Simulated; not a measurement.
# GaS: a relaxation, part 2 of 3

The task: find the equilibrium cell of GaS, and whether it has a gap.

DFT PBE, scalar-relativistic, plane waves, PAW. The steps go on from the part before.

### 3 Full relaxation

File input.yaml:

```yaml
crystal:
  lattice:
    - [3.5932473576, 0.0, 0.0]
    - [-1.7966236788, 3.1118434937, 0.0]
    - [0.0, 0.0, 16.01465599]
  atoms:
    - { symbol: Ga, position: [0.33333333, 0.66666667, 0.32644957] }
    - { symbol: Ga, position: [0.66666667, 0.33333333, 0.82644957] }
    - { symbol: Ga, position: [0.66666667, 0.33333333, 0.67355043] }
    - { symbol: Ga, position: [0.33333333, 0.66666667, 0.17355043] }
    - { symbol: S, position: [0.33333333, 0.66666667, 0.8931489] }
    - { symbol: S, position: [0.66666667, 0.33333333, 0.3931489] }
    - { symbol: S, position: [0.66666667, 0.33333333, 0.1068511] }
    - { symbol: S, position: [0.33333333, 0.66666667, 0.6068511] }
basis:
  ecutwfc: 420
kpoints:
  mp_grid: { grid: [12, 12, 2] }
hamiltonian:
  xc: pbe
scf:
  occupations: { method: gaussian, width: 0.02 }
output:
  forces: true
  stress: true
  eigenvalues: true
relax:
  adjacent_minimum: "off"
  f_tol: 0.005
  max_steps: 80
  cell: { stress_tol: 0.05 }
```

Run with:

```sh
> dft run input.yaml --threads 4 --pin off --max-ram 8192MiB --backend cpu --events-out ev --progress --plain --runs-dir out
```

Log:

```text
Warning: RAYON_NUM_THREADS=4 ignored (pool sized by the plan → 4); use --threads N
Engine: dft, x86_64-unknown-linux-gnu
Pseudopotentials: kind: paw
Pseudopotential: Ga, paw, valence charge 13, recommended cutoff 420 eV (normal), Ga.paw
Pseudopotential: S, paw, valence charge 6, recommended cutoff 420 eV (normal), S.paw
Functional definition: PBE
  parameter kappa = 0.804
  parameter beta = 0.06672455060314922
  exchange = pbe_x(kappa = kappa, mu = beta*pi^2/3)
  correlation = pbe_c(beta = beta)
Crystal: 8 atoms, lattice volume = 179.070 Å³
Basis set: ecut = 420 eV, 3461 PW (Γ), exchange–correlation on 50×50×216 points (8 copies of the dense FFT grid, shifted against one another)
Bands: 46, of which v1, the nominal top of the filled ones, is band 38 counted from 1 (37 counted from 0)
Symmetry: 24 space group operations
Space group: P63/mmc (ITA 194), of the structure as read, at distance tolerance 5.6e-5 Å
k-points: 38 of 288
Non-local potential: Ga, projectors of the file, l = 0: 2, l = 1: 2, l = 2: 3, l = 3: 1
Non-local potential: S, projectors of the file, l = 0: 2, l = 1: 2, l = 2: 2
PAW form: soft (Blöchl's): semilocal exchange-correlation on the pseudo side does not see the compensation charge
PAW one-centre angular grid: Ga, 590 points (default); XC on 64 Gauss nodes
PAW one-centre angular grid: S, 110 points (default); XC on 64 Gauss nodes
Initial density: superposition of atomic densities (neutral atoms: chi_scale 0, normalization atom), corrected by the library's trained network
Initial wavefunctions: pseudopotential atomic-orbital guess
Functional: x = pbe(κ = 0.804, μ = 0.2195149727645171), c = pbe(β = 0.06672455060314922)
SCF iter   1: F=—  HF=-18745.529963 eV  |F-HF|=—  |Δ(HF+E_count)|=         —  Δρ=1.38e-3  dr2=2.82e-3  ethr=1.77e-3  ⟨swp⟩=7.2  Hψ=6940  notcnv=0
preconditioner: auto → Resta (q_TF=auto, 2.365 Å⁻¹)  ε∞=3.9  [insulator: Δε(μ)=1.788 eV  Ē_g=14.177 eV  σ=0.020 eV  W_gap=1.00  n_scr=54 (ndim 8)  ℏωp=24.2 eV  f_vac=0.073  D(μ)=0.00/eV (n_scr^D=0)  ε∞_Penn≈3.9]
SCF iter   2: F=—  HF=-18745.529887 eV  |F-HF|=—  |Δ(HF+E_count)|=   7.56e-5  Δρ=7.17e-4  dr2=7.07e-4  ethr=3.71e-6  ⟨swp⟩=2.0  Hψ=3597  notcnv=0  defer=82
SCF iter   3: F=—  HF=-18745.530322 eV  |F-HF|=—  |Δ(HF+E_count)|=   4.35e-4  Δρ=2.02e-4  dr2=4.92e-5  ethr=9.30e-7  ⟨swp⟩=2.0  Hψ=3066  notcnv=0  defer=82
SCF iter   4: F=—  HF=-18745.530369 eV  |F-HF|=—  |Δ(HF+E_count)|=   4.61e-5  Δρ=7.53e-5  dr2=9.50e-6  ethr=6.47e-8  ⟨swp⟩=2.0  Hψ=3048  notcnv=0  defer=82
SCF iter   5: F=—  HF=-18745.530376 eV  |F-HF|=—  |Δ(HF+E_count)|=   6.92e-6  Δρ=2.69e-5  dr2=1.76e-6  ethr=1.25e-8  ⟨swp⟩=2.0  Hψ=3043  notcnv=0  defer=82
SCF iter   6: F=—  HF=-18745.530378 eV  |F-HF|=—  |Δ(HF+E_count)|=   2.27e-6  Δρ=7.92e-6  dr2=1.74e-7  ethr=2.32e-9  ⟨swp⟩=2.0  Hψ=2220  notcnv=0  defer=82
SCF iter   7: F=-18745.530378 eV  HF=-18745.530378 eV  |F-HF|=7.43e-9  |Δ(HF+E_count)|=   2.19e-7  Δρ=2.37e-6  dr2=2.29e-8  ethr=1.32e-10  ⟨swp⟩=8.6  Hψ=7478  notcnv=0
SCF 1 converged in 7 iterations: F = -18745.530378 eV  dr2 = 2.29e-8
relax step   1: F+E_penalty+E_count = -18745.53037803 eV  Δ(F+E_penalty+E_count) = +0.000e0 eV  max|allowed force component| = 2.314e-1 eV/Å  Δτ_max = 0.0000 Å  P = +2.290 GPa  Ω = 179.070 Å³  (7 SCF iters, dr2 threshold 1.00e-7 eV, accepted)
Crystal: 8 atoms, lattice volume = 188.115 Å³
Basis set: ecut = 420 eV, 3631 PW (Γ), exchange–correlation on 50×50×216 points (8 copies of the dense FFT grid, shifted against one another)
Initial density: handed on by an earlier stage of this run
Initial wavefunctions: those handed on with the density
iter 1 solved again at ethr=6.60e-5 eV; its pass at ethr=3.10e-3 eV (dr2=5.02e-2 eV) is discarded
SCF iter   1: F=—  HF=-18745.590010 eV  |F-HF|=—  |Δ(HF+E_count)|=         —  Δρ=4.63e-3  dr2=5.01e-2  ethr=6.60e-5  ⟨swp⟩=2.2  Hψ=9248  notcnv=0
preconditioner: auto → Resta (q_TF=auto, 2.346 Å⁻¹)  ε∞=3.8  [insulator: Δε(μ)=1.778 eV  Ē_g=14.053 eV  σ=0.020 eV  W_gap=1.00  n_scr=54 (ndim 8)  ℏωp=23.6 eV  f_vac=0.119  D(μ)=0.00/eV (n_scr^D=0)  ε∞_Penn≈3.8]
SCF iter   2: F=—  HF=-18745.581166 eV  |F-HF|=—  |Δ(HF+E_count)|=   8.84e-3  Δρ=2.44e-3  dr2=8.87e-3  ethr=6.60e-5  ⟨swp⟩=3.0  Hψ=2503  notcnv=0
SCF iter   3: F=—  HF=-18745.580369 eV  |F-HF|=—  |Δ(HF+E_count)|=   7.97e-4  Δρ=6.09e-4  dr2=1.16e-3  ethr=1.17e-5  ⟨swp⟩=3.1  Hψ=3500  notcnv=0
SCF iter   4: F=—  HF=-18745.580483 eV  |F-HF|=—  |Δ(HF+E_count)|=   1.14e-4  Δρ=2.76e-4  dr2=1.52e-4  ethr=1.52e-6  ⟨swp⟩=2.0  Hψ=3192  notcnv=0
SCF iter   5: F=—  HF=-18745.580642 eV  |F-HF|=—  |Δ(HF+E_count)|=   1.59e-4  Δρ=1.12e-4  dr2=2.82e-5  ethr=2.00e-7  ⟨swp⟩=2.0  Hψ=3171  notcnv=0
SCF iter   6: F=—  HF=-18745.580679 eV  |F-HF|=—  |Δ(HF+E_count)|=   3.67e-5  Δρ=3.68e-5  dr2=3.44e-6  ethr=3.71e-8  ⟨swp⟩=2.0  Hψ=3192  notcnv=0
SCF iter   7: F=-18745.580689 eV  HF=-18745.580689 eV  |F-HF|=5.88e-7  |Δ(HF+E_count)|=   1.01e-5  Δρ=6.84e-6  dr2=1.26e-7  ethr=1.05e-9  ⟨swp⟩=7.6  Hψ=7788  notcnv=0
SCF 2 converged in 7 iterations: F = -18745.580689 eV  dr2 = 1.26e-7
relax step   2: F+E_penalty+E_count = -18745.58068915 eV  Δ(F+E_penalty+E_count) = -5.031e-2 eV  max|allowed force component| = 1.400e-1 eV/Å  Δτ_max = 0.0645 Å  P = +0.748 GPa  Ω = 188.115 Å³  energy of the carried Pulay correction = -1.684e-3 eV  (7 SCF iters, dr2 threshold 8.00e-7 eV, accepted)
Crystal: 8 atoms, lattice volume = 192.315 Å³
Basis set: ecut = 420 eV, 3717 PW (Γ), exchange–correlation on 50×50×216 points (8 copies of the dense FFT grid, shifted against one another)
iter 1 solved again at ethr=1.14e-5 eV; its pass at ethr=3.10e-3 eV (dr2=8.69e-3 eV) is discarded
SCF iter   1: F=—  HF=-18745.593679 eV  |F-HF|=—  |Δ(HF+E_count)|=         —  Δρ=2.57e-3  dr2=8.70e-3  ethr=1.14e-5  ⟨swp⟩=2.3  Hψ=10135  notcnv=0
preconditioner: auto → Resta (q_TF=auto, 2.337 Å⁻¹)  ε∞=3.8  [insulator: Δε(μ)=1.833 eV  Ē_g=14.027 eV  σ=0.020 eV  W_gap=1.00  n_scr=54 (ndim 8)  ℏωp=23.3 eV  f_vac=0.129  D(μ)=0.00/eV (n_scr^D=0)  ε∞_Penn≈3.8]
SCF iter   2: F=—  HF=-18745.592509 eV  |F-HF|=—  |Δ(HF+E_count)|=   1.17e-3  Δρ=1.37e-3  dr2=1.87e-3  ethr=1.14e-5  ⟨swp⟩=2.0  Hψ=2296  notcnv=0
SCF iter   3: F=—  HF=-18745.592530 eV  |F-HF|=—  |Δ(HF+E_count)|=   2.13e-5  Δρ=2.79e-4  dr2=2.42e-4  ethr=2.46e-6  ⟨swp⟩=2.0  Hψ=3279  notcnv=0
SCF iter   4: F=—  HF=-18745.592611 eV  |F-HF|=—  |Δ(HF+E_count)|=   8.08e-5  Δρ=1.26e-4  dr2=2.73e-5  ethr=3.19e-7  ⟨swp⟩=2.0  Hψ=3192  notcnv=0
SCF iter   5: F=—  HF=-18745.592626 eV  |F-HF|=—  |Δ(HF+E_count)|=   1.55e-5  Δρ=4.52e-5  dr2=4.66e-6  ethr=3.59e-8  ⟨swp⟩=2.0  Hψ=3184  notcnv=0
SCF iter   6: F=-18745.592636 eV  HF=-18745.592634 eV  |F-HF|=1.38e-6  |Δ(HF+E_count)|=   7.86e-6  Δρ=1.32e-5  dr2=5.57e-7  ethr=1.05e-9  ⟨swp⟩=7.4  Hψ=8909  notcnv=0
SCF 3 converged in 6 iterations: F = -18745.592636 eV  dr2 = 5.57e-7
relax step   3: F+E_penalty+E_count = -18745.59263573 eV  Δ(F+E_penalty+E_count) = -1.195e-2 eV  max|allowed force component| = 1.486e-2 eV/Å  Δτ_max = 0.0231 Å  P = +0.010 GPa  Ω = 192.315 Å³  energy of the carried Pulay correction = -2.437e-3 eV  (6 SCF iters, dr2 threshold 8.00e-7 eV, accepted)
[... from here on, the SCF cycles and remarks between the steps are left out ...]
relax step   4: F+E_penalty+E_count = -18745.59491725 eV  Δ(F+E_penalty+E_count) = -2.282e-3 eV  max|allowed force component| = 1.951e-2 eV/Å  Δτ_max = 0.0300 Å  P = -0.072 GPa  Ω = 195.130 Å³  energy of the carried Pulay correction = -2.933e-3 eV  (7 SCF iters, dr2 threshold 4.67e-8 eV, accepted)
relax step   5: F+E_penalty+E_count = -18745.59571212 eV  Δ(F+E_penalty+E_count) = -7.949e-4 eV  max|allowed force component| = 7.995e-3 eV/Å  Δτ_max = 0.0307 Å  P = -0.020 GPa  Ω = 197.652 Å³  energy of the carried Pulay correction = -3.371e-3 eV  (8 SCF iters, dr2 threshold 4.04e-8 eV, accepted)
relax step   6: F+E_penalty+E_count = -18745.59569079 eV  Δ(F+E_penalty+E_count) = +2.134e-5 eV  max|allowed force component| = 1.312e-3 eV/Å  Δτ_max = 0.0045 Å  P = -0.001 GPa  Ω = 197.997 Å³  energy of the carried Pulay correction = -3.431e-3 eV  (7 SCF iters, dr2 threshold 4.00e-9 eV, accepted)
relax step   7: F+E_penalty+E_count = -18745.60078186 eV  Δ(F+E_penalty+E_count) = -5.091e-3 eV  max|allowed force component| = 1.271e-3 eV/Å  Δτ_max = 0.0000 Å  P = +0.023 GPa  Ω = 197.997 Å³  stress off target by 6.62e-2 GPa  SCF on the basis re-selected at this cell (its energy is not comparable with the rows above)  (9 SCF iters)
relax step   8: F+E_penalty+E_count = -18745.60114724 eV  Δ(F+E_penalty+E_count) = -3.654e-4 eV  max|allowed force component| = 3.851e-3 eV/Å  Δτ_max = 0.0213 Å  P = +0.042 GPa  Ω = 199.890 Å³  energy of the carried Pulay correction = -3.140e-4 eV  (7 SCF iters, dr2 threshold 1.09e-8 eV, accepted)
relax step   9: F+E_penalty+E_count = -18745.60109810 eV  Δ(F+E_penalty+E_count) = +4.914e-5 eV  max|allowed force component| = 3.992e-3 eV/Å  Δτ_max = 0.0234 Å  P = +0.028 GPa  Ω = 202.141 Å³  energy of the carried Pulay correction = -6.999e-4 eV  (8 SCF iters, dr2 threshold 1.01e-8 eV, accepted)
relax step  10: F+E_penalty+E_count = -18745.60100386 eV  Δ(F+E_penalty+E_count) = +9.424e-5 eV  max|allowed force component| = 2.592e-4 eV/Å  Δτ_max = 0.0066 Å  P = +0.002 GPa  Ω = 202.874 Å³  energy of the carried Pulay correction = -8.284e-4 eV  (9 SCF iters, accepted)
iter 1 solved again at ethr=1.30e-7 eV; its pass at ethr=3.10e-3 eV (dr2=9.88e-5 eV) is discarded
SCF iter   1: F=—  HF=-18745.591202 eV  |F-HF|=—  |Δ(HF+E_count)|=         —  Δρ=3.62e-4  dr2=7.38e-6  ethr=1.30e-7  ⟨swp⟩=3.6  Hψ=12171  notcnv=0
preconditioner: auto → Resta (q_TF=auto, 2.316 Å⁻¹)  ε∞=3.6  [insulator: Δε(μ)=2.023 eV  Ē_g=14.044 eV  σ=0.020 eV  W_gap=1.00  n_scr=54 (ndim 8)  ℏωp=22.7 eV  f_vac=0.173  D(μ)=0.00/eV (n_scr^D=0)  ε∞_Penn≈3.6]
SCF iter   2: F=—  HF=-18745.598443 eV  |F-HF|=—  |Δ(HF+E_count)|=   7.24e-3  Δρ=1.83e-4  dr2=1.79e-6  ethr=9.71e-9  ⟨swp⟩=3.2  Hψ=3891  notcnv=0
SCF iter   3: F=—  HF=-18745.601712 eV  |F-HF|=—  |Δ(HF+E_count)|=   3.27e-3  Δρ=3.16e-5  dr2=1.48e-7  ethr=2.36e-9  ⟨swp⟩=3.3  Hψ=3688  notcnv=0
SCF iter   4: F=—  HF=-18745.601820 eV  |F-HF|=—  |Δ(HF+E_count)|=   1.08e-4  Δρ=5.50e-6  dr2=3.72e-8  ethr=1.95e-10  ⟨swp⟩=2.1  Hψ=3196  notcnv=0
SCF iter   5: F=—  HF=-18745.601822 eV  |F-HF|=—  |Δ(HF+E_count)|=   1.56e-6  Δρ=1.98e-6  dr2=1.19e-8  ethr=4.89e-11  ⟨swp⟩=2.0  Hψ=3186  notcnv=0
SCF iter   6: F=—  HF=-18745.601822 eV  |F-HF|=—  |Δ(HF+E_count)|=   2.03e-7  Δρ=7.99e-7  dr2=2.95e-9  ethr=1.57e-11  ⟨swp⟩=2.0  Hψ=2246  notcnv=0
SCF iter   7: F=—  HF=-18745.601822 eV  |F-HF|=—  |Δ(HF+E_count)|=   1.10e-8  Δρ=3.30e-7  dr2=8.07e-10  ethr=3.88e-12  ⟨swp⟩=2.2  Hψ=2425  notcnv=0
SCF iter   8: F=—  HF=-18745.601822 eV  |F-HF|=—  |Δ(HF+E_count)|=   1.84e-9  Δρ=1.15e-7  dr2=9.46e-11  ethr=1.06e-12  ⟨swp⟩=2.0  Hψ=2245  notcnv=0
SCF iter   9: F=-18745.601822 eV  HF=-18745.601822 eV  |F-HF|=2.18e-11  |Δ(HF+E_count)|=  1.67e-10  Δρ=3.13e-8  dr2=7.24e-12  ethr=1.00e-12  ⟨swp⟩=4.3  Hψ=5350  notcnv=0
SCF 11 converged in 9 iterations: F = -18745.601822 eV  dr2 = 7.24e-12
relax step  11: F+E_penalty+E_count = -18745.60182200 eV  Δ(F+E_penalty+E_count) = -8.181e-4 eV  max|allowed force component| = 4.172e-4 eV/Å  Δτ_max = 0.0000 Å  P = -0.000 GPa  Ω = 202.874 Å³  stress off target by 1.56e-3 GPa  SCF on the basis re-selected at this cell (its energy is not comparable with the rows above)  (9 SCF iters)
basis re-selected at this cell: Δ(F+E_penalty+E_count) = -8.181e-4 eV, ΔP = -0.003 GPa vs the last step (what re-selecting the basis moved, of the pressure what is left beyond the Pulay correction that the steps carried, after the strain that the cell walked since its last selection, with what the two solves' SCF thresholds leave and, on support functions, any second-order correction that the steps lacked; it is no measure of the basis error at this ecutwfc). This SCF's stress stands 1.56e-3 GPa from its target on what of the cell is left free (relax.cell.stress_tol is 5.00e-2 GPa) and its largest allowed force component is 4.17e-4 eV/Å (relax.f_tol is 5.00e-3 eV/Å): within both
SCF converged after 9 iterations
Free energy (F): -18745.601822 eV
Harris-Foulkes:  -18745.601822 eV  (|F-HF|=2.18e-11)
Internal energy: -18745.601822 eV  (E = F + TS)
E sigma→0 (E₀):  -18745.601822 eV
Fermi energy:    5.101595 eV
--- Per-component energies (eV) ---
  E_band       = -447.196412
  E_kinetic    = 885.304446
  E_local      = -12216.404882  (includes V_loc(G=0)·N_el)
  E_nonlocal   = 1815.280012
  E_hartree    = 5657.683217
  E_xc         = -661.930853
  E_vxc        = -577.790776  (∫ρ·V_xc dr)
  E_paw        = -10359.027940  (= ΣΔE_a)
  E_vpaw       = -1668.951043  (= ΣTr[D̂ρ^β])
  E_aug_tail   = -0.000429  (compensation charges beyond the density's cutoff)
  E_ewald      = -3866.505392
  E_smearing   = -0.000000  (= −TS)
  E_closure    = -0.000000  (closes the sum)
  Σ components = -18745.601822   (vs F -18745.601822, Δ=0.00e0)
--- Forces (eV/Å), atoms counted from 1 ---
  atom   1  Ga     0.00000000    -0.00000000     0.00000622
  atom   2  Ga     0.00000000     0.00000000     0.00000622
  atom   3  Ga    -0.00000000     0.00000000    -0.00000622
  atom   4  Ga    -0.00000000    -0.00000000    -0.00000622
  atom   5  S      0.00000000    -0.00000000    -0.00041724
  atom   6  S     -0.00000000     0.00000000    -0.00041724
  atom   7  S     -0.00000000     0.00000000     0.00041724
  atom   8  S      0.00000000    -0.00000000     0.00041724
  max |Σ_I F_I| component: 3.24e-17 eV/Å
--- Stress (GPa, compression-positive) ---
        0.000324       0.000000       0.000000
        0.000000       0.000324      -0.000000
        0.000000      -0.000000      -0.001562
  P = ⅓ Tr σ = -0.0003 GPa (-0.003 kbar)
--- Band table (eV; the first three rows and the last of 38) ---
  k-point 0: bands = ["-10.3664", "-10.3662", "-10.2480", "-10.2480", "-10.2480", "-10.2480", "-10.1977", "-10.1977", "-10.1977", "-10.1977", "-10.1696", "-10.1696", "-10.1695", "-10.1695", "-10.0903", "-10.0890", "-10.0252", "-10.0252", "-10.0252", "-10.0252", "-9.3771", "-9.3584", "-9.0938", "-9.0732", "-2.0720", "-1.9930", "0.5042", "0.7795", "2.9755", "2.9755", "2.9840", "2.9840", "3.0712", "3.0712", "3.0800", "3.0800", "3.5568", "4.0564", "6.1149", "6.4456", "7.3545", "7.3696", "9.1407", "9.1407", "9.1534", "9.1534"]
  k-point 1: bands = ["-10.3663", "-10.3663", "-10.2480", "-10.2480", "-10.2480", "-10.2480", "-10.1977", "-10.1977", "-10.1977", "-10.1977", "-10.1696", "-10.1696", "-10.1696", "-10.1696", "-10.0896", "-10.0896", "-10.0252", "-10.0252", "-10.0252", "-10.0252", "-9.3681", "-9.3681", "-9.0832", "-9.0832", "-2.0336", "-2.0336", "0.6370", "0.6370", "2.9796", "2.9796", "2.9796", "2.9796", "3.0758", "3.0758", "3.0758", "3.0758", "3.7990", "3.7990", "6.2946", "6.2946", "7.3619", "7.3619", "9.1470", "9.1470", "9.1470", "9.1470"]
  k-point 2: bands = ["-10.3711", "-10.3708", "-10.2650", "-10.2648", "-10.2456", "-10.2456", "-10.2342", "-10.2336", "-10.1937", "-10.1937", "-10.1716", "-10.1716", "-10.1681", "-10.1681", "-10.0770", "-10.0763", "-10.0257", "-10.0257", "-10.0129", "-10.0128", "-9.2864", "-9.2681", "-9.0162", "-8.9959", "-2.0235", "-1.9490", "0.5177", "0.7613", "2.4661", "2.5056", "2.5897", "2.6385", "2.8672", "2.8769", "2.9751", "2.9853", "3.6665", "4.0879", "6.5343", "6.8198", "7.7262", "7.7445", "8.7956", "8.8731", "9.2738", "9.2843"]
  k-point 37: bands = ["-10.4979", "-10.4979", "-10.4372", "-10.4372", "-10.2946", "-10.2946", "-10.2491", "-10.2491", "-10.1747", "-10.1747", "-10.1521", "-10.1521", "-10.1457", "-10.1457", "-10.0574", "-10.0574", "-10.0536", "-10.0536", "-9.9053", "-9.9053", "-7.5179", "-7.5179", "-7.4246", "-7.4246", "-2.6408", "-2.6408", "-1.7573", "-1.7573", "-0.1836", "-0.1836", "0.1975", "0.1975", "1.7238", "1.7238", "2.3272", "2.3272", "2.5661", "2.5661", "6.6667", "6.6667", "7.6486", "7.6486", "8.8687", "8.8687", "9.6847", "9.6847"]
--- Relaxed structure (9 steps of the walk, 9 accepted, 2 SCFs on fresh bases) ---
  F+E_penalty+E_count = -18745.60182200 eV   max|allowed force component| = 4.172e-4 eV/Å   (the final SCF, on the basis selected at the relaxed cell)
  cell:  # Å, volume = 202.8744 Å³
    - [3.629742270228462, -5.238522620823046e-33, 0.0]
    - [-1.814871135114231, 3.143449015208049, 6.9340724320970206e-18]
    - [7.2960759203406975e-34, 3.5685208730281836e-17, 17.780545422006686]
  atoms:
    - { symbol: Ga, position: [0.3333333333333334, 0.6666666666666669, 0.31950262341851265] }
    - { symbol: Ga, position: [0.6666666666666666, 0.3333333333333334, 0.8195026234185124] }
    - { symbol: Ga, position: [0.6666666666666666, 0.3333333333333334, 0.6804973765814876] }
    - { symbol: Ga, position: [0.3333333333333334, 0.6666666666666669, 0.18049737658148732] }
    - { symbol: S, position: [0.3333333333333334, 0.6666666666666669, 0.8804089399563061] }
    - { symbol: S, position: [0.6666666666666666, 0.3333333333333334, 0.380408939956306] }
    - { symbol: S, position: [0.6666666666666666, 0.3333333333333334, 0.11959106004369409] }
    - { symbol: S, position: [0.3333333333333334, 0.6666666666666669, 0.619591060043694] }
```

It took 28 s on 4 threads of AMD EPYC 9R45 (Zen 5), shared host; peak memory 0.8 GiB.

Step by step:

```
step  energy from step 1 (eV/cell)  largest force component (eV/Å)  pressure (GPa)  volume (Å³)
   1                        0.0000                          0.2314            2.29       179.07
   2                       -0.0503                          0.1400            0.75       188.12
   3                       -0.0623                          0.0149            0.01       192.31
   4                       -0.0645                          0.0195           -0.07       195.13
   5                       -0.0653                          0.0080           -0.02       197.65
   6                       -0.0653                          0.0013            0.00       198.00
   7                       -0.0704                          0.0013            0.02       198.00
   8                       -0.0708                          0.0039            0.04       199.89
   9                       -0.0707                          0.0040            0.03       202.14
  10                       -0.0706                          0.0003            0.00       202.87
  11                       -0.0714                          0.0004            0.00       202.87
```

Step 1 is the start. Steps 7, 11 each repeat the geometry before them on a plane-wave basis chosen anew, so the energy can jump there without any move.

|  | before | after | change |
| --- | --- | --- | --- |
| a (Å) | 3.593 | 3.630 | +1.0 % |
| b (Å) | 3.593 | 3.630 | +1.0 % |
| c (Å) | 16.015 | 17.781 | +11.0 % |
| volume (Å³/atom) | 22.38 | 25.36 | +13.3 % |
| shortest distance (Å) | 2.333 | 2.359 | +1.1 % |
| space group (0.01 Å) | P6_3/mmc | P6_3/mmc | same |

The end holds layers, chains or molecules that no bond joins, and this functional has no dispersion term, so the space between them comes out too large.

The run keeps the 24 symmetry operations of the start, so it could not have lowered the symmetry.

(Part 2 of 3 ends here.)
